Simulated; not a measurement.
# TiRh (P4/mmm): a series of runs

One crystal, TiRh, is run at these levels: PBEsol; tasks: relaxation of cell and atoms.

Everything below comes from runs of the program. Logs are shortened: lines on timing, memory, paths and dates and some standing lists are left out, and cuts for length are marked.

**1. Starting point**

The structure is tetragonal, space group P4/mmm (No. 123). The conventional cell has a = 2.988 Å, b = 2.988 Å, c = 3.350 Å, α = 90.00°, β = 90.00°, γ = 90.00°. Rh (site symmetry 4/mmm) has 8 Ti at 2.70 Å and 4 Rh at 2.99 Å as nearest neighbours. Ti (site symmetry 4/mmm) is surrounded by 8 Rh at 2.70 Å and 4 Ti at 2.99 Å.

**2. Relaxation of cell and atoms, PBEsol**

input.yaml reads:

```yaml
crystal:
  lattice:
    - [2.988, 0.0, 0.0]
    - [0.0, 2.988, 0.0]
    - [0.0, 0.0, 3.35]
  atoms:
    - { symbol: Rh, position: [0.0, 0.0, 0.0] }
    - { symbol: Ti, position: [0.5, 0.5, 0.5] }
hamiltonian:
  xc: pbesol
  pseudopotentials: { kind: paw }
kpoints:
  mp_grid: { grid: [9, 9, 8] }
scf:
  occupations: { method: fermi_dirac, width: 0.05 }
output:
  forces: true
  stress: true
  eigenvalues: true
relax:
  f_tol: 0.01
  max_steps: 40
  cell: { stress_tol: 0.05 }
```

Potentials or basis: built-in PAW.

On the command line:

```bash
$ dft run input.yaml --threads 2 --pin off --max-ram 5632MiB --backend cpu --events-out ev --progress --plain --runs-dir out
```

Standard output:

```text
Warning: RAYON_NUM_THREADS=2 ignored (pool sized by the plan → 2); use --threads N
Engine: dft, aarch64-unknown-linux-gnu
Pseudopotentials: kind: paw
Pseudopotential: Rh, paw, valence charge 17, recommended cutoff 420 eV (normal), Rh.paw
Pseudopotential: Ti, paw, valence charge 12, recommended cutoff 420 eV (normal), Ti.paw
Functional definition: PBEsol
  exchange = pbesol_x
  correlation = pbesol_c
Crystal: 2 atoms, lattice volume = 29.909 Å³
Basis set: ecut = 420 eV, 575 PW (Γ), exchange–correlation on 40×40×48 points (8 copies of the dense FFT grid, shifted against one another)
Bands: 19, of which v1, the nominal top of the filled ones, is band 15 counted from 1 (14 counted from 0)
Symmetry: 16 space group operations
Space group: P4/mmm (ITA 123), of the structure as read, at distance tolerance 3.1e-5 Å
k-points: 75 of 648
Non-local potential: Rh, projectors of the file, l = 0: 3, l = 1: 2, l = 2: 2, l = 3: 1
Non-local potential: Ti, projectors of the file, l = 0: 3, l = 1: 2, l = 2: 3, l = 3: 1
PAW form: soft (Blöchl's): semilocal exchange-correlation on the pseudo side does not see the compensation charge
PAW frozen core: Rh, regenerated for the run's functional, and the local potential with it (the file was generated under x = pbe(κ = 0.804, μ = 0.2195149727645171), c = pbe(β = 0.06672455060314922))
PAW frozen core: Ti, regenerated for the run's functional, and the local potential with it (the file was generated under x = pbe(κ = 0.804, μ = 0.2195149727645171), c = pbe(β = 0.06672455060314922))
PAW one-centre angular grid: Rh, 590 points (default); XC on 64 Gauss nodes
PAW one-centre angular grid: Ti, 590 points (default); XC on 64 Gauss nodes
Initial density: superposition of atomic densities (neutral atoms: chi_scale 0, normalization atom), corrected by the library's trained network
Initial wavefunctions: pseudopotential atomic-orbital guess
Functional: x = pbesol(κ = 0.804, μ = 0.12345679012345678), c = pbesol(β = 0.046)
SCF iter   1: F=—  HF=-8814.128636 eV  |F-HF|=—  |Δ(HF+E_count)|=         —  Δρ=1.02e-2  dr2=3.28e-2  ethr=1.77e-3  ⟨swp⟩=4.2  Hψ=5600  notcnv=0
preconditioner: auto → none  [metal: Δε(μ)=0.017 eV  Ē_g=4.650 eV  σ=0.050 eV  W_gap=0.08  n_scr=6 (ndim 8)  ℏωp=24.5 eV  f_vac=0.000  D(μ)=2.50/eV (n_scr^D=28)  sad-step TF]
SCF iter   2: F=—  HF=-8814.123899 eV  |F-HF|=—  |Δ(HF+E_count)|=   4.74e-3  Δρ=5.05e-3  dr2=9.47e-3  ethr=1.13e-4  ⟨swp⟩=2.0  Hψ=2305  notcnv=0
SCF iter   3: F=—  HF=-8814.122176 eV  |F-HF|=—  |Δ(HF+E_count)|=   1.72e-3  Δρ=7.27e-4  dr2=2.26e-4  ethr=3.27e-5  ⟨swp⟩=2.0  Hψ=2184  notcnv=0
SCF iter   4: F=—  HF=-8814.122163 eV  |F-HF|=—  |Δ(HF+E_count)|=   1.35e-5  Δρ=9.50e-5  dr2=2.00e-6  ethr=7.79e-7  ⟨swp⟩=1.3  Hψ=1451  notcnv=0
SCF iter   5: F=—  HF=-8814.122144 eV  |F-HF|=—  |Δ(HF+E_count)|=   1.86e-5  Δρ=2.02e-5  dr2=3.66e-8  ethr=6.91e-9  ⟨swp⟩=2.3  Hψ=2225  notcnv=0
SCF iter   6: F=-8814.122144 eV  HF=-8814.122144 eV  |F-HF|=5.06e-10  |Δ(HF+E_count)|=   9.75e-9  Δρ=2.57e-6  dr2=9.22e-10  ethr=1.26e-10  ⟨swp⟩=2.0  Hψ=4724  notcnv=0
SCF 1 converged in 6 iterations: F = -8814.122144 eV  dr2 = 9.22e-10
relax step   1: F+E_penalty+E_count = -8814.12214387 eV  Δ(F+E_penalty+E_count) = +0.000e0 eV  max|allowed force component| = 2.367e-29 eV/Å  Δτ_max = 0.0000 Å  P = -6.716 GPa  Ω = 29.909 Å³  (6 SCF iters, dr2 threshold 1.00e-7 eV, accepted)
Crystal: 2 atoms, lattice volume = 27.961 Å³
Basis set: ecut = 420 eV, 543 PW (Γ), exchange–correlation on 40×40×48 points (8 copies of the dense FFT grid, shifted against one another)
Initial density: handed on by an earlier stage of this run
Initial wavefunctions: those handed on with the density
iter 1 solved again at ethr=1.13e-3 eV; its pass at ethr=3.10e-3 eV (dr2=3.28e-1 eV) is discarded
SCF iter   1: F=—  HF=-8814.164374 eV  |F-HF|=—  |Δ(HF+E_count)|=         —  Δρ=2.68e-2  dr2=3.26e-1  ethr=1.13e-3  ⟨swp⟩=1.0  Hψ=7742  notcnv=0
preconditioner: auto → none  [metal: Δε(μ)=0.013 eV  Ē_g=4.896 eV  σ=0.050 eV  W_gap=0.06  n_scr=6 (ndim 8)  ℏωp=25.3 eV  f_vac=0.000  D(μ)=2.19/eV (n_scr^D=28)]
SCF iter   2: F=—  HF=-8814.136001 eV  |F-HF|=—  |Δ(HF+E_count)|=   2.84e-2  Δρ=1.03e-2  dr2=4.95e-2  ethr=1.12e-3  ⟨swp⟩=1.9  Hψ=1614  notcnv=0
SCF iter   3: F=—  HF=-8814.130923 eV  |F-HF|=—  |Δ(HF+E_count)|=   5.08e-3  Δρ=2.86e-3  dr2=3.90e-3  ethr=1.71e-4  ⟨swp⟩=2.0  Hψ=1771  notcnv=0
SCF iter   4: F=—  HF=-8814.130596 eV  |F-HF|=—  |Δ(HF+E_count)|=   3.27e-4  Δρ=4.36e-4  dr2=1.68e-5  ethr=1.35e-5  ⟨swp⟩=1.3  Hψ=1483  notcnv=0
[... 32 lines left out ...]
preconditioner: auto → none  [metal: Δε(μ)=0.024 eV  Ē_g=4.824 eV  σ=0.050 eV  W_gap=0.12  n_scr=6 (ndim 8)  ℏωp=24.9 eV  f_vac=0.000  D(μ)=2.00/eV (n_scr^D=18)]
SCF iter   2: F=—  HF=-8814.151010 eV  |F-HF|=—  |Δ(HF+E_count)|=   2.80e-5  Δρ=4.25e-5  dr2=1.53e-7  ethr=7.35e-9  ⟨swp⟩=2.4  Hψ=2137  notcnv=0
SCF iter   3: F=—  HF=-8814.151010 eV  |F-HF|=—  |Δ(HF+E_count)|=   1.23e-8  Δρ=1.48e-5  dr2=2.38e-8  ethr=5.27e-10  ⟨swp⟩=1.6  Hψ=1712  notcnv=0
iter 4 did not close the SCF: its close was put off for the readings that it lacked (scf_convergence_deferred on its scf_iter line)
SCF iter   4: F=-8814.151010 eV  HF=-8814.151010 eV  |F-HF|=2.87e-10  |Δ(HF+E_count)|=   1.10e-9  Δρ=1.71e-6  dr2=4.57e-10  ethr=8.20e-11  ⟨swp⟩=2.0  Hψ=2050  notcnv=0
iter 5 did not close the SCF: its close was put off for the readings that it lacked (scf_convergence_deferred on its scf_iter line)
SCF iter   5: F=-8814.151010 eV  HF=-8814.151010 eV  |F-HF|=3.64e-12  |Δ(HF+E_count)|=  9.46e-11  Δρ=3.18e-7  dr2=1.16e-11  ethr=1.58e-12  ⟨swp⟩=2.3  Hψ=2424  notcnv=0
SCF iter   6: F=-8814.151010 eV  HF=-8814.151010 eV  |F-HF|=1.82e-12  |Δ(HF+E_count)|=  1.82e-12  Δρ=8.52e-8  dr2=1.29e-12  ethr=1.00e-12  ⟨swp⟩=1.0  Hψ=3150  notcnv=0
SCF 5 converged in 6 iterations: F = -8814.151010 eV  dr2 = 1.29e-12
relax step   5: F+E_penalty+E_count = -8814.15100966 eV  Δ(F+E_penalty+E_count) = -8.050e-6 eV  max|allowed force component| = 2.169e-30 eV/Å  Δτ_max = 0.0000 Å  P = +0.001 GPa  Ω = 28.887 Å³  energy of the carried Pulay correction = +3.478e-4 eV  (6 SCF iters, dr2 threshold 1.29e-8 eV, accepted)
Initial wavefunctions: pseudopotential atomic-orbital guess (no wavefunctions were taken with the density)
iter 1 solved again at ethr=3.72e-9 eV; its pass at ethr=3.10e-3 eV (dr2=1.08e-6 eV) is discarded
SCF iter   1: F=—  HF=-8814.150686 eV  |F-HF|=—  |Δ(HF+E_count)|=         —  Δρ=1.44e-4  dr2=3.32e-7  ethr=3.72e-9  ⟨swp⟩=3.8  Hψ=10263  notcnv=0
preconditioner: auto → none  [metal: Δε(μ)=0.023 eV  Ē_g=4.825 eV  σ=0.050 eV  W_gap=0.11  n_scr=6 (ndim 8)  ℏωp=24.9 eV  f_vac=0.000  D(μ)=2.00/eV (n_scr^D=18)]
SCF iter   2: F=—  HF=-8814.150661 eV  |F-HF|=—  |Δ(HF+E_count)|=   2.44e-5  Δρ=6.97e-5  dr2=6.13e-8  ethr=1.15e-9  ⟨swp⟩=2.0  Hψ=2514  notcnv=0
SCF iter   3: F=—  HF=-8814.150662 eV  |F-HF|=—  |Δ(HF+E_count)|=   4.54e-7  Δρ=1.23e-5  dr2=4.30e-9  ethr=2.11e-10  ⟨swp⟩=2.3  Hψ=1938  notcnv=0
SCF iter   4: F=—  HF=-8814.150662 eV  |F-HF|=—  |Δ(HF+E_count)|=   1.37e-8  Δρ=1.84e-6  dr2=1.02e-10  ethr=1.48e-11  ⟨swp⟩=2.4  Hψ=2542  notcnv=0
iter 5 did not close the SCF: its close was put off for the readings that it lacked (scf_convergence_deferred on its scf_iter line)
SCF iter   5: F=-8814.150662 eV  HF=-8814.150662 eV  |F-HF|=9.09e-12  |Δ(HF+E_count)|=  2.80e-10  Δρ=3.62e-7  dr2=1.86e-11  ethr=1.00e-12  ⟨swp⟩=2.5  Hψ=2302  notcnv=0
SCF iter   6: F=-8814.150662 eV  HF=-8814.150662 eV  |F-HF|=1.82e-12  |Δ(HF+E_count)|=  1.82e-12  Δρ=5.81e-8  dr2=8.12e-13  ethr=1.00e-12  ⟨swp⟩=3.9  Hψ=5591  notcnv=0
SCF 6 converged in 6 iterations: F = -8814.150662 eV  dr2 = 8.12e-13
relax step   6: F+E_penalty+E_count = -8814.15066183 eV  Δ(F+E_penalty+E_count) = +3.478e-4 eV  max|allowed force component| = 1.578e-30 eV/Å  Δτ_max = 0.0000 Å  P = +0.008 GPa  Ω = 28.887 Å³  stress off target by 1.35e-2 GPa  SCF on the basis re-selected at this cell (its energy is not comparable with the rows above)  (6 SCF iters)
basis re-selected at this cell: Δ(F+E_penalty+E_count) = +3.478e-4 eV, ΔP = +0.007 GPa vs the last step (what re-selecting the basis moved, of the pressure what is left beyond the Pulay correction that the steps carried, after the strain that the cell walked since its last selection, with what the two solves' SCF thresholds leave and, on support functions, any second-order correction that the steps lacked; it is no measure of the basis error at this ecutwfc). This SCF's stress stands 1.35e-2 GPa from its target on what of the cell is left free (relax.cell.stress_tol is 5.00e-2 GPa) and its largest allowed force component is 1.58e-30 eV/Å (relax.f_tol is 1.00e-2 eV/Å): within both
SCF converged after 6 iterations
Free energy (F): -8814.150662 eV
Harris-Foulkes:  -8814.150662 eV  (|F-HF|=1.82e-12)
Internal energy: -8814.133663 eV  (E = F + TS)
E sigma→0 (E₀):  -8814.142162 eV
Entropy (-TS):   -0.016999 eV (-8.500 meV/atom)
Fermi energy:    18.992700 eV
--- Per-component energies (eV) ---
  E_band       = -241.820711
  E_kinetic    = 847.721765
  E_local      = -2415.318400  (includes V_loc(G=0)·N_el)
  E_nonlocal   = 364.390550
  E_hartree    = 902.240294
  E_xc         = -318.855880
  E_vxc        = -401.524053  (∫ρ·V_xc dr)
  E_paw        = -4545.904789  (= ΣΔE_a)
  E_vpaw       = -441.572031  (= ΣTr[D̂ρ^β])
  E_aug_tail   = 0.000902  (compensation charges beyond the density's cutoff)
  E_ewald      = -3648.823690
  E_core_change = 0.415584  (= ΣΔE_core)
  E_smearing   = -0.016999  (= −TS)
  E_closure    = -0.000000  (closes the sum)
  Σ components = -8814.150662   (vs F -8814.150662, Δ=0.00e0)
--- Forces (eV/Å), atoms counted from 1 ---
  atom   1  Rh     0.00000000     0.00000000     0.00000000
  atom   2  Ti     0.00000000     0.00000000     0.00000000
  max |Σ_I F_I| component: 3.16e-30 eV/Å
--- Stress (GPa, compression-positive) ---
        0.004855       0.000000       0.000000
        0.000000       0.004855       0.000000
        0.000000       0.000000       0.013508
  P = ⅓ Tr σ = 0.0077 GPa (0.077 kbar)
--- Band table (eV; the first three rows and the last of 75) ---
  k-point 0: bands = ["-59.7568", "-38.0639", "-27.6599", "-27.6108", "-27.6108", "-14.3694", "-14.2384", "-14.2384", "11.4912", "13.6390", "13.8041", "16.5621", "16.5621", "17.4410", "19.2476", "20.4093", "21.7482", "21.8863", "21.8863"]
  k-point 1: bands = ["-59.7565", "-38.0637", "-27.6627", "-27.6102", "-27.6102", "-14.3861", "-14.2392", "-14.2392", "11.7476", "13.7918", "13.9048", "16.5938", "16.5938", "17.4895", "19.0439", "20.3316", "21.5583", "21.5583", "21.6673"]
  k-point 2: bands = ["-59.7558", "-38.0633", "-27.6694", "-27.6087", "-27.6087", "-14.4264", "-14.2410", "-14.2410", "12.4564", "14.1794", "14.1979", "16.6834", "16.6834", "17.6141", "18.5300", "19.9885", "20.8629", "20.8629", "21.4654"]
  k-point 74: bands = ["-59.7298", "-37.9814", "-27.7559", "-27.7553", "-27.6562", "-14.5468", "-14.5457", "-14.4030", "14.6619", "15.0933", "15.1648", "16.9564", "17.2777", "17.3840", "17.9670", "18.9961", "21.3036", "22.0089", "27.0698"]
--- Relaxed structure (5 steps of the walk, 5 accepted, 1 SCFs on fresh bases) ---
  F+E_penalty+E_count = -8814.15066183 eV   max|allowed force component| = 1.578e-30 eV/Å   (the final SCF, on the basis selected at the relaxed cell)
  cell:  # Å, volume = 28.8867 Å³
    - [2.922189124793656, -1.1007517138043582e-33, 0.0]
    - [-1.1007517138043582e-33, 2.922189124793656, 0.0]
    - [0.0, 0.0, 3.382843811350721]
  atoms:
    - { symbol: Rh, position: [1.289109735198953e-34, 3.776688677340683e-36, 0.0] }
    - { symbol: Ti, position: [0.5, 0.5, 0.49999999999999994] }
```

Wall time 8.1 s (2 threads of Arm Neoverse V1, shared host); peak memory 0.35 GiB.

Results:

```
Free energy                            : -8814.1507 eV
Relaxed volume                         : 14.44 Å³/atom
Relaxed cell                           : a = 2.922 Å, b = 2.922 Å, c = 3.383 Å, α = 90.00°, β = 90.00°, γ = 90.00°
Space group after relaxing (to 0.05 Å) : P4/mmm (No. 123)
Energy gained by relaxing              : 14.3 meV/atom
Ionic steps                            : 6
Pressure after relaxing                : 0.0 GPa
Band gap on the k mesh                 : none (metal or under the smearing width)
```

Step by step:
| step | energy change (eV) | largest force (eV/Å) | volume (Å³) |
| --- | --- | --- | --- |
| 1 | 0.0000 | 0.0000 | 29.91 |
| 2 | -0.0084 | 0.0000 | 27.96 |
| 3 | -0.0286 | 0.0000 | 28.93 |
| 4 | -0.0289 | 0.0000 | 28.89 |
| 5 | -0.0289 | 0.0000 | 28.89 |
| 6 | -0.0285 | 0.0000 | 28.89 |

Final structure:
```yaml
crystal:
  lattice:
    - [2.92219, 0.00000, 0.00000]
    - [0.00000, 2.92219, 0.00000]
    - [0.00000, 0.00000, 3.38284]
  atoms:
    - { symbol: Rh, position: [0.00000, 0.00000, 0.00000] }
    - { symbol: Ti, position: [0.50000, 0.50000, 0.50000] }
```

Levels at points of the mesh, in eV from the Fermi level:
```tsv
k point	band 10	band 11	band 12	band 13	band 14	band 15	band 16	band 17	band 18	band 19
(0.00, 0.00, 0.00)	-5.35	-5.19	-2.43	-2.43	-1.55	0.25	1.42	2.76	2.89	2.89
(0.00, 0.00, -0.50)	-4.30	-3.93	-2.14	-2.14	-1.30	-1.18	-0.60	1.00	1.00	2.17
```

Caveat: the plane-wave basis is chosen anew once the cell has moved, so the energies of steps on either side of that aren't comparable; the PAW data sets come from PBE, with cores solved anew for the run's functional, which leaves a small shift of forces and pressure.

**3. Relaxation of cell and atoms, PBEsol, target pressure 2 GPa, at which the enthalpy is minimised**

Edit input.yaml of step 2 so:

```diff
@@ -22,2 +22,2 @@
   max_steps: 40
-  cell: { stress_tol: 0.05 }
+  cell: { stress_tol: 0.05, p_target: 2.0 }
```

Potentials or basis: built-in PAW.

On the command line:

```bash
$ dft run input.yaml --threads 2 --pin off --max-ram 5632MiB --backend cpu --events-out ev --progress --plain --runs-dir out
```

Wall time 8.1 s (2 threads of Arm Neoverse V1, shared host); peak memory 0.35 GiB.

It converged, with:

```
Free energy                                            : -8814.1490 eV
Relaxed volume                                         : 14.31 Å³/atom
Relaxed cell                                           : a = 2.913 Å, b = 2.913 Å, c = 3.373 Å, α = 90.00°, β = 90.00°, γ = 90.00°
Space group after relaxing (to 0.05 Å)                 : P4/mmm (No. 123)
Energy change on relaxing (the enthalpy is what falls) : -13.4 meV/atom
Ionic steps                                            : 6
Pressure after relaxing                                : 2.0 GPa
Band gap on the k mesh                                 : none (metal or under the smearing width)
```

Step by step:
| step | energy change (eV) | largest force (eV/Å) | volume (Å³) |
| --- | --- | --- | --- |
| 1 | 0.0000 | 0.0000 | 29.91 |
| 2 | 0.0252 | 0.0000 | 27.41 |
| 3 | -0.0279 | 0.0000 | 28.70 |
| 4 | -0.0273 | 0.0000 | 28.62 |
| 5 | -0.0273 | 0.0000 | 28.62 |
| 6 | -0.0268 | 0.0000 | 28.62 |

Final structure:
```xyz
2
Lattice="2.9129 0.0000 0.0000 0.0000 2.9129 0.0000 0.0000 0.0000 3.3728" Properties=species:S:1:pos:R:3 pbc="T T T"
Rh    0.0000    0.0000    0.0000
Ti    1.4565    1.4565    1.6864
```

Levels at points of the mesh, in eV from the Fermi level:
```
            k point  band 11  band 12  band 13  band 14  band 15  band 16  band 17  band 18
 (0.00, 0.00, 0.00)    -5.26    -2.46    -2.46    -1.57     0.26     1.44     2.79     2.93
(0.00, 0.00, -0.50)    -3.95    -2.16    -2.16    -1.32    -1.19    -0.60     1.01     1.01
```

Caveat: the plane-wave basis is chosen anew once the cell has moved, so the energies of steps on either side of that aren't comparable; the PAW data sets come from PBE, with cores solved anew for the run's functional, which leaves a small shift of forces and pressure.

**4. Relaxation of cell and atoms, PBEsol, target pressure 5 GPa, at which the enthalpy is minimised**

Edit input.yaml of step 3 so:

```diff
@@ -22,2 +22,2 @@
   max_steps: 40
-  cell: { stress_tol: 0.05, p_target: 2.0 }
+  cell: { stress_tol: 0.05, p_target: 5.0 }
```

On the command line:

```bash
$ dft run input.yaml --threads 2 --pin off --max-ram 5632MiB --backend cpu --events-out ev --progress --plain --runs-dir out
```

Wall time 8.1 s (2 threads of Arm Neoverse V1, shared host); peak memory 0.35 GiB.

Results (log left out):

```yaml
Free_energy: -8814.1407 eV
Relaxed_volume: 14.12 Å³/atom
Relaxed_cell: a = 2.900 Å, b = 2.900 Å, c = 3.358 Å, α = 90.00°, β = 90.00°, γ = 90.00°
Space_group_after_relaxing_to_0.05_Å: P4/mmm (No. 123)
Energy_change_on_relaxing_the_enthalpy_is_what_falls: -9.3 meV/atom
Ionic_steps: 6
Pressure_after_relaxing: 5.0 GPa
Band_gap_on_the_k_mesh: none (metal or under the smearing width)
```

The path:
```
step  energy change (eV)  largest force (eV/Å)  volume (Å³)
   1              0.0000                0.0000        29.91
   2              0.0957                0.0000        26.70
   3             -0.0227                0.0000        28.38
   4             -0.0195                0.0000        28.25
   5             -0.0192                0.0000        28.24
   6             -0.0186                0.0000        28.24
```

Final structure:
```
Rh Ti
1.0
     2.89976    0.00000    0.00000
     0.00000    2.89976    0.00000
     0.00000    0.00000    3.35847
Rh Ti
1 1
Direct
  0.00000 0.00000 0.00000
  0.50000 0.50000 0.50000
```

Levels at points of the mesh, in eV from the Fermi level:
```
            k point  band 13  band 14  band 15  band 16  band 17  band 18
 (0.00, 0.00, 0.00)    -2.50    -1.59     0.26     1.46     2.84     2.99
(0.00, 0.00, -0.50)    -2.19    -1.36    -1.20    -0.59     1.03     1.03
```

Caveat: the plane-wave basis is chosen anew once the cell has moved, so the energies of steps on either side of that aren't comparable; the PAW data sets come from PBE, with cores solved anew for the run's functional, which leaves a small shift of forces and pressure.

**5. Relaxation of cell and atoms, PBEsol, target pressure 10 GPa, at which the enthalpy is minimised**

Edit input.yaml of step 4 so:

```diff
@@ -19,2 +19,6 @@
   eigenvalues: true
+  write_density: true
+  write_potential: true
+  elf: true
+  volumetric_format: npy
 relax:
@@ -22,2 +26,2 @@
   max_steps: 40
-  cell: { stress_tol: 0.05, p_target: 5.0 }
+  cell: { stress_tol: 0.05, p_target: 10.0 }
```

On the command line:

```bash
$ dft run input.yaml --threads 2 --pin off --max-ram 5632MiB --backend cpu --events-out ev --progress --plain --runs-dir out
```

Run time: 8.6 s. Hardware: 2 threads of Arm Neoverse V1, shared host; peak memory 0.35 GiB.

It converged, with:

```yaml
Free_energy: -8814.1139 eV
Relaxed_volume: 13.83 Å³/atom
Relaxed_cell: a = 2.880 Å, b = 2.880 Å, c = 3.336 Å, α = 90.00°, β = 90.00°, γ = 90.00°
Space_group_after_relaxing_to_0.05_Å: P4/mmm (No. 123)
Energy_change_on_relaxing_the_enthalpy_is_what_falls: +4.1 meV/atom
Ionic_steps: 6
Pressure_after_relaxing: 10.0 GPa
Band_gap_on_the_k_mesh: none (metal or under the smearing width)
```

Step by step:
| step | energy change (eV) | largest force (eV/Å) | volume (Å³) |
| --- | --- | --- | --- |
| 1 | 0.0000 | 0.0000 | 29.91 |
| 2 | 0.1593 | 0.0000 | 26.24 |
| 3 | -0.0020 | 0.0000 | 27.84 |
| 4 | 0.0066 | 0.0000 | 27.68 |
| 5 | 0.0075 | 0.0000 | 27.66 |
| 6 | 0.0083 | 0.0000 | 27.66 |

Final structure:
```xyz
2
Lattice="2.8796 0.0000 0.0000 0.0000 2.8796 0.0000 0.0000 0.0000 3.3362" Properties=species:S:1:pos:R:3 pbc="T T T"
Rh    0.0000    0.0000    0.0000
Ti    1.4398    1.4398    1.6681
```

Levels at points of the mesh, in eV from the Fermi level:
```
            k point  band 11  band 12  band 13  band 14  band 15  band 16  band 17  band 18  band 19
 (0.00, 0.00, 0.00)    -5.51    -2.57    -2.57    -1.62     0.26     1.50     2.93     3.08     3.08
(0.00, 0.00, -0.50)    -4.01    -2.24    -2.24    -1.42    -1.22    -0.58     1.05     1.05     2.29
```

Caveat: the plane-wave basis is chosen anew once the cell has moved, so the energies of steps on either side of that aren't comparable; the PAW data sets come from PBE, with cores solved anew for the run's functional, which leaves a small shift of forces and pressure.

(Continued in part 2 of 2.)
